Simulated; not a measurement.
Structure: a 3-atom cell of GeI₂ started from a crystallographic database, at its r2SCAN+rVV10 minimum. Space group P-3m1 (No. 164), trigonal; conventional cell a = 4.224 Å, c = 6.883 Å, 35.46 Å³ an atom. Ge has 6 I at 3.00 Å; I has 3 Ge at 3.00 Å.

```
Ge I
1.0
     4.22443    0.00000    0.00000
    -2.11221    3.65846    0.00000
     0.00000    0.00000    6.88331
Ge I
1 2
Direct
  0.00000 0.00000 0.00000
  0.33333 0.66667 0.25372
  0.66667 0.33333 0.74628
```

4 runs of the program on this cell differ in the functional (and in the settings that go with it). Levels are in eV from each run's valence top; v1 is the last filled band, c1 the first empty one.

Run A, mean stress +0.7 GPa (compression positive):

| point | v4 | v3 | v2 | v1 | c1 | c2 |
| --- | --- | --- | --- | --- | --- | --- |
| Γ | -1.30 | -1.30 | -1.27 | -1.26 | 3.48 | 3.99 |
| M | -2.94 | -2.30 | -1.29 | -0.76 | 3.83 | 4.58 |
| K | -3.57 | -2.36 | -2.36 | -0.89 | 5.52 | 5.52 |
| A | -1.54 | -1.15 | -1.15 | -0.02 | 3.22 | 3.80 |

Run B, mean stress +0.7 GPa (compression positive):

| point | v4 | v3 | v2 | v1 | c1 | c2 |
| --- | --- | --- | --- | --- | --- | --- |
| Γ | -1.28 | -1.28 | -1.24 | -1.22 | 2.83 | 3.33 |
| M | -2.88 | -2.24 | -1.27 | -0.74 | 3.18 | 3.91 |
| K | -3.49 | -2.30 | -2.30 | -0.85 | 4.82 | 4.82 |
| A | -1.50 | -1.13 | -1.13 | -0.03 | 2.58 | 3.15 |

Run C, mean stress +0.8 GPa (compression positive):

| point | v4 | v3 | v2 | v1 | c1 | c2 |
| --- | --- | --- | --- | --- | --- | --- |
| Γ | -1.21 | -1.21 | -1.18 | -1.18 | 2.46 | 2.82 |
| M | -2.73 | -2.12 | -1.20 | -0.70 | 2.77 | 3.39 |
| K | -3.30 | -2.18 | -2.18 | -0.82 | 4.29 | 4.29 |
| A | -1.45 | -1.07 | -1.07 | -0.02 | 2.22 | 2.65 |

Run D, mean stress -1.7 GPa (compression positive):

| point | v4 | v3 | v2 | v1 | c1 | c2 |
| --- | --- | --- | --- | --- | --- | --- |
| Γ | -1.15 | -1.02 | -1.02 | -1.00 | 2.09 | 2.65 |
| M | -2.51 | -2.01 | -1.01 | -0.64 | 2.42 | 3.19 |
| K | -3.09 | -2.01 | -2.01 | -0.82 | 4.00 | 4.00 |
| A | -1.25 | -0.88 | -0.88 | -0.05 | 1.81 | 2.49 |

**Question.** Match the runs to LDA, r2SCAN, HSE06, PBE0.

**Answer.** A is PBE0, B is HSE06, C is r2SCAN, D is LDA. In order of the gap: LDA 1.81, r2SCAN 2.22, HSE06 2.58, PBE0 3.22 eV.

Spin-unpolarised throughout; all numbers are computed.

Spin-orbit coupling is left out, which matters wherever the heavy atoms make up the band edges.

The program warns that its thresholds are loose for a hybrid's stress.

The meshes of the hybrids are coarse, so their gaps aren't converged to the digits shown.

Time and hardware: 7 timed runs behind this (inputs of 3 atoms) took 3.6 s to 2.2 min of wall time each (median 7 s), on 2 threads (processor not recorded). Of these: LDA single point, 3.6 s; PBE band structure, 4.9 s; r2SCAN single point, 7 s; r2SCAN+rVV10 relaxation, 26 s; HSE06 single point, 2.1 min; PBE0 single point, 2.2 min. Launch command: `dft run input.yaml --threads 2 --pin off --max-ram 2211MiB --backend cpu --events-out ev --progress --plain --runs-dir out`. This isn't a like-for-like benchmark. The program was a development build.
